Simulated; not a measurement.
## Two runs on SnSb

The cell comes from COD entry 9008724, which wasn't checked; take it as a given geometry.

First run: DFT, r2SCAN, PAW with the program's default frozen-core files, scalar-relativistic.

Command: `dft run input.yaml --threads 1 --pin off --max-ram 2048MiB --backend cpu --events-out ev --progress --plain --runs-dir out` The run took 22 s on 1 thread of Arm Neoverse V1 (shared host).

```yaml
crystal:
  lattice:
    - [0.0, 3.065, 3.065]
    - [3.065, 0.0, 3.065]
    - [3.065, 3.065, 0.0]
  atoms:
    - { symbol: Sn, position: [0.0, 0.0, 0.0] }
    - { symbol: Sb, position: [0.5, 0.5, 0.5] }
kpoints:
  mp_grid: { grid: [9, 9, 9] }
scf:
  occupations: { method: fermi_dirac, width: 0.05 }
hamiltonian:
  xc: r2scan
  pseudopotentials: { kind: paw }
output:
  forces: true
  stress: true
  efg: { contact_densities: true }
relax:
  f_tol: 0.005
  max_steps: 80
  cell: {}
```

Result: converged; relaxed volume 28.888 Å³/atom; 19 SCF iterations in all.

No spin–orbit coupling, which matters for the heavy atoms here.

A second input differs as follows:

```diff
@@ -11,4 +11,5 @@
 scf:
   occupations: { method: fermi_dirac, width: 0.05 }
+  max_iter: 3
 hamiltonian:
   xc: r2scan
```

Task: What is wrong with it, and what does the program do?

Result: The fault is too few SCF iterations. The run did not converge (3 SCF iterations in all). The log ends:
```
PAW frozen core: Sn, regenerated for the run's functional (the file was generated under x = pbe(κ = 0.804, μ = 0.2195149727645171), c = pbe(β = 0.06672455060314922))
PAW frozen core: Sb, regenerated for the run's functional (the file was generated under x = pbe(κ = 0.804, μ = 0.2195149727645171), c = pbe(β = 0.06672455060314922))
PAW one-centre angular grid: Sn, 590 points (default); XC on 249 of its mesh's 2787 points in the sphere
PAW one-centre angular grid: Sb, 590 points (default); XC on 160 Gauss nodes
Initial density: superposition of atomic densities (neutral atoms: chi_scale 0, normalization atom), corrected by the library's trained network
Initial wavefunctions: pseudopotential atomic-orbital guess
Functional: x = r2scan, c = r2scan; τ floored in thin density (d = 2e-4 eV/Å³)
SCF iter   1: F=—  HF=-12537.683739 eV  |F-HF|=—  |Δ(HF+E_count)|=         —  Δρ=5.30e-3  dr2=6.55e-3  dr2_τ=1.10e-3  ethr=1.77e-3  ⟨swp⟩=1.1  Hψ=4300  notcnv=0
preconditioner: auto → Kerker (q_TF=auto, 2.434 Å⁻¹)  [metal: Δε(μ)=0.058 eV  Ē_g=9.415 eV  σ=0.050 eV  W_gap=0.28  n_scr=14 (ndim 8)  ℏωp=14.7 eV  f_vac=0.000  D(μ)=1.47/eV (n_scr^D=14)]
SCF iter   2: F=—  HF=-12537.700783 eV  |F-HF|=—  |Δ(HF+E_count)|=   1.70e-2  Δρ=2.80e-3  dr2=2.27e-3  dr2_τ=3.24e-5  ethr=2.26e-5  ⟨swp⟩=1.0  Hψ=2115  notcnv=0
SCF iter   3: F=—  HF=-12537.700993 eV  |F-HF|=—  |Δ(HF+E_count)|=   2.10e-4  Δρ=6.83e-4  dr2=1.56e-4  dr2_τ=1.29e-5  ethr=7.84e-6  ⟨swp⟩=1.0  Hψ=1489  notcnv=0
Error: did not converge after 3 iterations: dr2 = 1.56e-4 (threshold 1.00e-7), under the density mixer `msr1`, which `scf.mixing.algorithm: auto` chose by the deck's other keys (type `scf.mixing.algorithm: msr1` to keep it); raise `scf.max_iter`, which need not help a stalled SCF, or adjust the mixing (`scf.mixing`) or, under a smearing, its width (`scf.occupations.width`, in either direction: another width is another result); this SCF holds its density and magnetisation to the symmetry operations that it keeps, and cannot end on a state that breaks one of them: if the state sought breaks one, re-run with `crystal.symmetry.detect: false`, without `crystal.symmetry.time_reversal: true`, on a non-collinear deck whose state breaks time reversal, with `crystal.symmetry.time_reversal: false` beside it (there exact exchange or a DFT+U term alone can polarise the run; a magnetic state wants starting moments), where the deck allows it (that run may end on another state, and need not converge either); this run sums exchange and correlation on more points than the dense box has (`basis.xc_grid`), where a deck that converges on the dense box may not converge: try another level (where the key is left out runs that use forces, runs that use the stress, dielectric runs by a finite field, finite-displacement phonons, runs of phonons.displacement_patterns under a GGA or a meta-GGA, phonons by method: dfpt, dielectric runs by the response, runs on support functions, runs on PAW files under a meta-GGA or a hybrid on one, runs at kind: all_electron or under a hybrid on a GGA, runs under a text's formulas of a gradient, and runs on PAW files that evaluate rPW86 or Becke's exchange or LYP's correlation can take a finer level, which can go by the root key accuracy; a number is taken as typed), or, where it is served, `1`, the dense box, on which forces and the stress change with where the atoms sit on the grid; a lower level also moves a field's Born charges, by the response (dielectric, § Limitations, in the input reference) or by a finite field; under a meta-GGA, try another mixer (`scf.mixing.algorithm: anderson` or `broyden`); mind that the stability of the state on which such a run converges can go unchecked at the default of `scf.lower_state_search`; see `basis.xc_grid`, Limitations — the other mixer that `auto` picks from is left to try (`scf.mixing.algorithm: broyden`); it can need more iterations, either can converge an SCF that the other leaves open, and the two can end on different states; the input reference at `scf.mixing.algorithm` says more, and from which start to try it
```
